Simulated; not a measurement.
The system is EuFe2As2.

```
CELL_PARAMETERS angstrom
-1.95310 1.95310 6.06235
1.95310 -1.95310 6.06235
1.95310 1.95310 -6.06235
ATOMIC_POSITIONS crystal
Eu 0.00000 0.00000 0.00000
As 0.63750 0.63750 0.00000
As 0.36250 0.36250 0.00000
Fe 0.75000 0.25000 0.50000
Fe 0.25000 0.75000 0.50000
```

| Quantity | Value |
| --- | --- |
| Program | unnamed code |
| Task | relaxation of cell and atoms |
| Functional | PBEsol |
| Dispersion | D4 |
| Potentials or basis | built-in PAW |
| Cutoff | 420 eV (not typed: the program's choice for these potentials) |
| k mesh | 10 × 10 × 10 |
| Occupations | fermi-dirac, width 0.05 eV |
| Spin | collinear spin, ferromagnetic start |
| Starting moments | [7.0, 0.0, 0.0, 3.0, 3.0] μB |

At the start: volume 18.50 Å³/atom.

Problem. How do energy, volume and symmetry change on relaxing?

Solution. It ends after 8 steps and the volume is 15.65 Å³/atom (-15.4 %); space group I4/mmm (No. 139, to 0.05 Å); moment 6.80 μB per cell.

The path:
```tsv
step	energy change (eV)	largest force (eV/Å)	volume (Å³)
1	0.0000	0.9553	92.50
2	-0.4639	0.8694	81.91
3	-0.5646	0.1810	79.93
4	-0.6563	0.5784	78.62
5	-0.7031	0.6082	77.70
6	-0.7248	0.1295	78.18
7	-0.7259	0.0004	78.24
8	-0.7220	0.0003	78.24
```

Final structure:
```
CELL_PARAMETERS angstrom
-1.95718 1.95718 5.10639
1.95718 -1.95718 5.10639
1.95718 1.95718 -5.10639
ATOMIC_POSITIONS crystal
Eu 0.00000 0.00000 0.00000
As 0.63635 0.63635 0.00000
As 0.36365 0.36365 0.00000
Fe 0.75000 0.25000 0.50000
Fe 0.25000 0.75000 0.50000
```

Caveat: the volume moved by over 15 %; the plane-wave basis is chosen anew once the cell has moved, so the energies of steps on either side of that aren't comparable; the volume moved by -15 % from the deposited cell, more than functionals usually miss; without U or exact exchange the f levels are misplaced, which can shift volumes; only a ferromagnetic start was run, and an antiferromagnetic order may lie lower in energy; the PAW data sets come from PBE, with cores solved anew for the run's functional, which leaves a small shift of forces and pressure.

Cost: the PBEsol+D4 cell relaxation behind this (5 atoms in its input) needed 3.2 min of wall time on 2 threads of Intel Xeon Platinum 8488C (Sapphire Rapids), with a peak memory of 1.4 GiB. The command was `dft run input.yaml --threads 2 --pin off --max-ram 5632MiB --backend cpu --events-out ev --progress --plain --runs-dir out`. The host was shared, so the time is rough. The program was a development build.
